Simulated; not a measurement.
**Li2Se with Sb replacing Se: gradients before and after relaxing the atoms**

Start: a supercell of Li2Se (antifluorite type, Fm-3m) built from a Materials Project structure (computed, not necessarily an observed phase), with all atoms left at the host's positions.

Space group Fm-3m (No. 225); a = 11.9042 Å.

| site | Wyckoff | site symmetry | x | y | z |
| --- | --- | --- | --- | --- | --- |
| Li1 | 32f | .3m | 0.3750 | 0.3750 | 0.3750 |
| Li4 | 32f | .3m | 0.8750 | 0.6250 | 0.6250 |
| Sb | 4a | m-3m | 0.0000 | 0.0000 | 0.0000 |
| Se18 | 24d | m.mm | 0.2500 | 0.2500 | 0.0000 |
| Se24 | 4b | m-3m | 0.5000 | 0.5000 | 0.5000 |

One atom of each set is listed; the run and its k-mesh use a cell of 24 atoms with edges of 8.42, 8.42, 8.42 Å.

All values are calculated (DFT, PBE, plane waves and PAW, scalar-relativistic, 420 eV cutoff, Γ-centred 3×3×3 k-points, Fermi–Dirac smearing 0.01 eV, cell charge -1), not measured.

The largest force at the start is 0.11 eV/Å. Relaxing the ions at fixed cell moves them by 0.017 Å at most (atom 4, Li) and 0.013 Å rms.

```json
{"site": "Li4", "moved (Å)": "0.017", "first shell before": "3 Se at 2.58 Å, 1 Sb at 2.58 Å", "first shell after": "3 Se at 2.57 Å, 1 Sb at 2.59 Å", "V_zz before (10²¹ V/m²)": "-0.085", "η before": "0.00"}
{"site": "Sb", "moved (Å)": "0.000", "first shell before": "8 Li at 2.58 Å", "first shell after": "8 Li at 2.59 Å", "V_zz before (10²¹ V/m²)": "0.00", "η before": "–"}
{"site": "Se18", "moved (Å)": "0.000", "first shell before": "8 Li at 2.58 Å", "first shell after": "8 Li at 2.57 Å", "V_zz before (10²¹ V/m²)": "-4.08", "η before": "0.10"}
```

**Question.** How do the gradients change?

**Answer.** 

```csv
site,V_zz after,η after,change of V_zz
Li4,-0.084,0.00,0.00
Sb,0.00,–,0.00
Se18,-4.44,0.13,-0.36
```

The largest change of V_zz is on Se18, from -4.08 to -4.44. In per cent, |V_zz| changes by +9 on Se (all sites that start above 0.5). On Se18 V_xx and V_yy change places (or their axes turn by over 50°), so the two values of η hide a larger change. Other sites with |V_zz| of 0.02 or less aren't listed.

The defect repeats with the cell of 24 atoms, so it feels its images: sites between two images don't show the values beside a lone defect, and zeros or small values of η there can come from the images' arrangement. A uniform background compensates the cell's charge. Without spin–orbit coupling (the program notes it for Sb) the gradients can shift by some per cent, and by up to a factor of two, as the program warns. With these PAW files V_zz is typically within 2 to 3 % of all-electron values, but misses above 10 % occur on Li.
Before: The neighbours have not yet relaxed around the defect (largest force 0.11 eV/Å), so a real crystal will differ.
After: The relaxation keeps the site symmetry m-3m of the start, so the impurity can't leave its site; a start off the site could end lower.

Of two timed runs behind this (inputs of 24 atoms), the shorter took 27 s of wall time and the longer 53 s, on one thread of Arm Neoverse V2. Launch command: `dft run input.yaml --threads 1 --pin off --max-ram 2560MiB --backend cpu --events-out ev --progress --plain --runs-dir out`. The machines were shared with other jobs. The program was a development build.
